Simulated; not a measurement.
Formation energy of Gd2CCl

Computed with an electronic-structure code (plane waves, PAW, 420 eV cutoff): PBE, scalar-relativistic, collinear spin, Γ-centred 10×10×10 mesh, 0.05 eV Gaussian smearing. The datasets are the program's generated set soft_2.

The chain of runs began from a structure of the Materials Project database, expanded in volume; all values here are this work's own. Such entries can be computed or ordered models and not known phases.

The structure is trigonal, space group R-3m (No. 166). The conventional cell has a = 3.697 Å, b = 3.697 Å, c = 20.628 Å, α = 90.00°, β = 90.00°, γ = 120.00°. C (site symmetry -3m) has 6 Gd at 2.50 Å as nearest neighbours. Around Cl (site symmetry -3m) lie 6 Gd at 3.02 Å. Gd (site symmetry 3m) has 3 C at 2.50 Å as nearest neighbours. (Neighbours are counted to 15 % beyond the shortest distance.)

The elements were computed in their standard states (gases as isolated molecules) with the same datasets, cutoff and functional. The compound's run is ferromagnetic, with site spin moments C -0.11; Gd 6.91 μB. Absolute energies hang on the potentials; compare differences alone.

Energy of the relaxed cell (4 atoms, smearing extrapolated to zero): -19999.237 eV. Elements, in eV/atom: C -250.944, Cl -1079.444, Gd -9332.227.

Question: What is the formation energy?

Answer: [-19999.237 − (1 × -250.944 + 1 × -1079.444 + 2 × -9332.227)] / 4 = -1.10 eV/atom, or -106 kJ per mole of atoms.

The value is for 0 K, without zero-point energy and without any correction for the binding of gas molecules. Uncorrected semilocal values for oxides, chalcogenides and halides often miss by tenths of an eV an atom. A negative value shows stability against the elements alone, not against other compounds or structures.

Without a U the 4f levels of Gd lie too near the Fermi level, so their share of the states there, and what hangs on it, is overstated. No spin–orbit coupling, a notable omission for heavy elements. The run wasn't fully tested for a lower electronic state. Site moments are of spin, integrated over atomic spheres. The moments were started parallel, and the real magnetic order may be another.

Timing: the run behind this (4 atoms in its input, 2 SCF iterations) took 1.7 min of wall time on 2 threads of Arm Neoverse V2, with a peak memory of 1.5 GiB. Launch command: `dft run input.yaml --threads 2 --pin off --max-ram 2662MiB --backend cpu --events-out ev --progress --plain --runs-dir out`. The host was shared with other jobs. The program was a development build.
